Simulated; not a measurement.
Input and command of a calculation (plane waves; scalar-relativistic PAW potentials unless the input names others):

```yaml
crystal:
  lattice:
    - [-1.6542696482, 1.6542696482, 5.842436114]
    - [1.6542696482, -1.6542696482, 5.842436114]
    - [1.6542696482, 1.6542696482, -5.842436114]
  atoms:
    - { symbol: Zr, position: [0.3395919676, 0.3395919676, 0.0] }
    - { symbol: Zr, position: [0.6604080324, 0.6604080324, 0.0] }
    - { symbol: Au, position: [0.0, 0.0, 0.0] }
basis:
  ecutwfc: 420
kpoints:
  mp_grid: { grid: [18, 18, 18] }
hamiltonian:
  xc: pbe
scf:
  max_iter: 100
output:
  forces: true
  eigenvalues: true
  stress: true
```

```bash
dft run input.yaml --threads 1 --pin off --max-ram 2560MiB --backend cpu --events-out ev --progress --plain --runs-dir out
```

**Question.** Will this input run?

**Answer.** The program refuses it, because of no occupation method (scf.occupations: {"method": "gaussian", "width": 0.1} → not typed). With the sound run's settings it is accepted.

Abridged log:
```
Error: YAML parse error: `scf.occupations.method` is required: fixed only where the cell keeps a band gap throughout the run, explicit beside scf.occupations.values (under evaluate: without them), else a smearing such as fermi_dirac (scf.occupations.width is optional; its entry in the input reference gives the default)
```